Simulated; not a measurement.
# How much do the gradients of La2H5 depend on the method?

Cell: a computed structure from the Materials Project (it need not be an observed phase).

Space group I4_1md (No. 109); a = 5.5748, c = 11.3463 Å.

| site | Wyckoff | site symmetry | x | y | z |
| --- | --- | --- | --- | --- | --- |
| La1 | 4a | 2mm. | 0.5000 | 0.0000 | 0.9985 |
| La3 | 4a | 2mm. | 0.0000 | 0.5000 | 0.9905 |
| H5 | 16c | 1 | 0.2688 | 0.2489 | 0.6195 |
| H13 | 4a | 2mm. | 0.5000 | 0.0000 | 0.2390 |

One atom of each set is listed; the run and its k-mesh use a cell of 14 atoms with edges of 6.91, 6.91, 6.91 Å.

First run. All values are calculated (DFT, PBE, plane waves and PAW, scalar-relativistic, 420 eV cutoff, Γ-centred 8×8×8 k-points, Fermi–Dirac smearing 0.05 eV), not measured.

```csv
site,V_zz (10²¹ V/m²),η
La1,3.45,0.23
La3,3.04,0.68
H5,-0.11,0.97
```

Second run. The same atoms and settings, except that the functional is r2SCAN and the cutoff is 500 eV.

**Question.** What does the second run give?

**Answer.** 

| site | V_zz | η | change of V_zz |
| --- | --- | --- | --- |
| La1 | 3.39 | 0.19 | -0.06 |
| La3 | 2.94 | 0.67 | -0.10 |
| H5 | -0.12 | 0.91 | -0.01 |

The largest change of V_zz is on La3, from 3.04 to 2.94. In per cent, |V_zz| changes by -3 to -2 on La (all sites that start above 2). Sites with |V_zz| of 0.02 or less aren't listed.

The run finds no gap above 0.1 eV (a metal, or nearly one), so the gradients can move by 10 % or more with the k-mesh. Without spin–orbit coupling (the program notes it for La) the gradients can shift by some per cent, and by up to a factor of two, as the program warns.

Time and hardware: of two timed runs behind this (inputs of 14 atoms), the shorter took 65 s of wall time and the longer 2.5 min, on one thread of Arm Neoverse V1. Launch command: `dft run input.yaml --threads 1 --pin off --max-ram 2560MiB --backend cpu --events-out ev --progress --plain --runs-dir out`. The hosts were shared with other jobs. The program was a development build.
